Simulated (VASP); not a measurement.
Crystal: HgS.

```
Hg S
1.0
     4.14500    0.00000    0.00000
    -2.07250    3.58968    0.00000
     0.00000    0.00000    9.49600
Hg S
3 3
Direct
  0.28020 0.28020 0.00000
  0.00000 0.71980 0.33333
  0.71980 0.00000 0.66667
  0.51110 0.51110 0.50000
  0.00000 0.48890 0.83333
  0.48890 0.00000 0.16667
```

Measurements of this composition are mostly on another form, of space group No. 152.

Base run:

```yaml
Program: VASP 6.6.1
Functional: PBE
Potentials_or_basis: VASP PAW PBE potentials, release 64 (Hg, S)
Cutoff: 520 eV
k_mesh: 6 × 6 × 2
Occupations: gaussian, width 0.02 eV
Spin: spin-orbit coupling, no magnetisation
```

Its results: pressure 4.3 GPa; largest force 0.342 eV/Å.

Q: The run is repeated on the same cell with these changes: functional from PBE to LDA; potentials or basis from VASP PAW PBE potentials, release 64 (Hg, S) to VASP PAW LDA potentials, release 64 (Hg, S). What comes out?

A: Pressure -1.5 GPa; largest force 0.102 eV/Å.

Wall times with 6 atoms in the input: LDA band structure with spin-orbit coupling, 3.6 min; PBE band structure with spin-orbit coupling, 3.7 min. They ran on 4 MPI ranks of AMD EPYC 9R14 (Zen 4). This isn't a like-for-like benchmark. The hosts were shared with other jobs.
